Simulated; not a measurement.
The system is TiClO.

```
Ti Cl O
1.0
     3.38000    0.00000    0.00000
     0.00000    3.79000    0.00000
     0.00000    0.00000    8.03000
Ti Cl O
2 2 2
Direct
  0.50000 0.00000 0.87800
  0.00000 0.50000 0.12200
  0.00000 0.00000 0.68000
  0.50000 0.50000 0.32000
  0.00000 0.00000 0.06500
  0.50000 0.50000 0.93500
```

```yaml
Program: an electronic-structure code
Task: single point
Functional: PBEsol
Potentials_or_basis: built-in PAW
Cutoff: "420 eV (not typed: the program's choice for these potentials)"
k_mesh: 8 × 7 × 4
Occupations: fermi-dirac, width 0.05 eV
Spin: no spin polarisation
```

On this cell: pressure -1.8 GPa; largest force 1.836 eV/Å; band gap on the k mesh none (metal or under the smearing width).

The same run follows on a disturbed copy (atoms moved at random, drawn with an rms of 0.05 Å):

```
Ti Cl O
1.0
     3.38000    0.00000    0.00000
     0.00000    3.79000    0.00000
     0.00000    0.00000    8.03000
Ti Cl O
2 2 2
Direct
  0.50134 0.00526 0.87744
  0.00909 0.50458 0.11888
  0.98284 0.00366 0.68538
  0.50284 0.49749 0.32102
  0.99720 0.00608 0.06204
  0.49276 0.50543 0.93721
```

Problem. What does the disturbed cell give?

Solution. The energy (extrapolated to zero smearing) moves by +4.9 meV/atom; pressure -1.0 GPa; largest force 2.453 eV/Å; band gap on the k mesh none (metal or under the smearing width).

Forces in eV/Å, atoms in the order of the input:
```
Ti  -0.492  0.006  2.403
Ti  -0.158  0.040 -1.410
Cl   0.535  0.001 -1.675
Cl   0.065  0.023  0.702
O   -0.037 -0.069 -0.153
O    0.087 -0.001  0.132
```

Stress tensor (GPa, compression positive):
```
-3.80  0.00 -1.38
 0.00 -2.62  0.08
-1.38  0.08  3.55
```

Caveats: the cell's inner coordinates are idealised or old, which leaves forces on the atoms; semilocal functionals often make such compounds metallic where correlation or magnetic order opens a gap, which also shifts bond lengths; the PAW data sets come from PBE, with cores solved anew for the run's functional, which leaves a small shift of forces and pressure; this functional lacks dispersion, which binds the layers, so the pressure and a relaxed spacing across them are unreliable (some runs).

Of two timed runs behind this (PBEsol single point; inputs of 6 atoms), the shorter took 7.5 s of wall time and the longer 20 s, on one thread of Intel Xeon at 2.3 GHz. Launch command: `dft run input.yaml --threads 1 --pin off --max-ram 3584MiB --backend cpu --events-out ev --progress --plain --runs-dir out`. The hosts were shared, so the times are rough. The program was a development build.
